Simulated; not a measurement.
# TaRu under pressure: fit and missing row

TaRu, Pm-3m, a = 3.140 Å. The structure is a COD entry; whether it is the stable form wasn't checked. The program: PBEsol, PAW, 420 eV, Γ-centred 14×14×14 mesh on 2 atoms, Gaussian smearing 0.10 eV; no spin polarisation. Cell and atoms are relaxed at each pressure, and no other structure is tried, so the rows at high pressure may lie past a change of phase.

```
V (Å³/atom) P (GPa)
     13.209    59.98
     14.125    30.00
     14.723    15.00
     15.051     8.00
     15.310     2.99
     15.477     0.00
          ?    -3.00
```

Question: Take V0 = 15.477 Å³/atom, fit the third-order Birch–Murnaghan form to the other rows, and predict the missing volume.

Answer: With the Eulerian strain f = ½[(V0/V)^(2/3) − 1] and y = P/[3f(1 + 2f)^(5/2)], the form is the line y = B0 + 1.5 B0 (B0′ − 4) f. Rows (f, y): 0.05571, 275.6; 0.03142, 273.3; 0.01693, 271.7; 0.00939, 271.1; 0.00363, 269.6. Means f = 0.02342, y = 272.26; Σ(Δf)² = 0.001737, ΣΔfΔy = 0.1887; the slope is their ratio. y = 269.7 + 108.6 f GPa, so B0 = 269.7 GPa and B0′ = 4 + 2 × (108.6)/(3 × 269.7) = 4.27. P = -3.00 GPa is met at f = -0.00378 (y = 269.29), so V = V0 (1 + 2f)^(−3/2) = 15.654 Å³/atom. The run gave 15.653 Å³/atom, so the fit is 0.001 Å³/atom too high, within twice the rms miss on the fitted rows (0.0007 Å³/atom).

Spin–orbit coupling is left out, which can shift energies with elements as heavy as these.

Timing: 7 of the runs behind this (inputs of 2 atoms) took 7.7 to 14 s of wall time each (median 12 s), on one thread of Intel Xeon 6975P-C (Granite Rapids), where recorded. Of these: PBEsol cell relaxation, 7.7 s. Some hosts were shared, so the times are rough. The program was a development build.
